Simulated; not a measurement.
## Response of BeS to small distortions

```xyz
2
Lattice="0.0000 2.4250 2.4250 2.4250 0.0000 2.4250 2.4250 2.4250 0.0000" Properties=species:S:1:pos:R:3 pbc="T T T"
Be    0.0000    0.0000    0.0000
S     3.6375    3.6375    3.6375
```

Atoms are numbered in the order listed.

Conventional cell: a = 4.850 Å, b = 4.850 Å, c = 4.850 Å, α = 90.00°, β = 90.00°, γ = 90.00°. Be (atom 1) is surrounded by 4 S at 2.10 Å. Around S (atom 2) lie 4 Be at 2.10 Å.

The cell is COD entry 9008836, as deposited and not checked against the literature; nothing was relaxed. It is an old determination, and later ones may differ.

Computed with DFT, PBE, all-electron LAPW, scalar-relativistic.

The runs use a Γ-centred 9×9×9 k mesh, Fermi–Dirac smearing of 0.02 eV, basis error target 0.25 meV/atom, no spin polarisation.

The unchanged cell is at 1.52 GPa.

Semilocal functionals give too small gaps.

x, y and z are the Cartesian axes of the cell as listed; fractional coordinates follow a strain, and an engineering shear is twice the off-diagonal strain component.

(1) One change gave: energy change +11 meV/atom; stress change (xx, yy, zz, yz, xz, xy) 0.33, 0.33, 0.33, -2.78, -2.78, -2.78 GPa, compression positive; change of the force on S2 (0.104, 0.104, 0.104) eV/Å; gap on the k mesh 3.20 → 3.12 eV. Which change was it?
A. atom 2 (S) moved by (0.0849, 0.0849, 0.0000) Å
B. equal xy, yz and zx engineering shear strains of +3 %
C. z strained by +4 % at fixed volume

## Answers

(1) B. For z strained by +4 % at fixed volume: energy change +11 meV/atom; stress change (xx, yy, zz, yz, xz, xy) 2.08, 2.08, -4.27, 0.00, 0.00, 0.00 GPa, compression positive; gap on the k mesh 3.20 → 2.95 eV. For atom 2 (S) moved by (0.0849, 0.0849, 0.0000) Å: energy change +30 meV/atom; stress change (xx, yy, zz, yz, xz, xy) 0.66, 0.66, 0.98, 2.19, 2.19, 0.82 GPa, compression positive; change of the force on S2 (-0.722, -0.722, -0.218) eV/Å; gap on the k mesh 3.20 → 2.80 eV.

Timing: 4 timed runs behind this (inputs of 2 atoms) took 6 to 25 s of wall time each, on one thread of Intel Xeon 6975P-C (Granite Rapids), where recorded. Some hosts were shared with other jobs. The program was a development build.
